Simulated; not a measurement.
Straining SiO2

Level of theory: DFT r2SCAN, scalar-relativistic, plane waves, PAW. Settings: 500 eV cutoff, 6×6×6 k-mesh, Gaussian smearing of 0.02 eV, no spin polarisation.

The relaxed crystal:

```
Si O
1.0
    -4.91779    4.27384    2.55185
     4.91779   -4.27384    2.55185
     4.91779    4.27384   -2.55185
Si O
4 8
Direct
  0.85020 0.59236 0.44179
  0.15057 0.40841 0.55821
  0.85020 0.90841 0.75784
  0.15057 0.09236 0.24216
  0.92301 0.76835 0.27205
  0.06188 0.06188 0.00000
  0.49631 0.26835 0.34535
  0.49631 0.65096 0.72795
  0.12408 0.27345 0.35063
  0.92283 0.77345 0.64937
  0.06188 0.56188 0.50000
  0.92301 0.15096 0.65465
```

Deformation: biaxial strain in the a-b plane, with the length and tilt of c and the atoms relaxed, all within the symmetry that the strain leaves. Energies are extrapolated to zero smearing. Gaps are generalised Kohn–Sham gaps over the whole zone.

Task: Give the structure at +1.5 %.

Result:
```
Si O
1.0
    -4.99408    4.33505    2.59013
     4.99408   -4.33505    2.59013
     4.93018    4.26165   -2.59013
Si O
4 8
Direct
  0.85166 0.59374 0.44435
  0.14939 0.40731 0.55565
  0.85024 0.90688 0.75589
  0.15100 0.09436 0.24411
  0.94330 0.78155 0.28377
  0.04774 0.04774 0.00000
  0.49792 0.28152 0.34047
  0.49778 0.65953 0.71623
  0.11615 0.26755 0.34749
  0.92006 0.76866 0.65251
  0.04456 0.54456 0.50000
  0.94105 0.15745 0.65953
```
Space group C2 (5), 2.0 meV/atom over the relaxed crystal.

This form isn't the usual stable structure of the compound.

Cost: 3 runs of about 23 core-minutes in all, on Arm Neoverse V2 (shared hosts).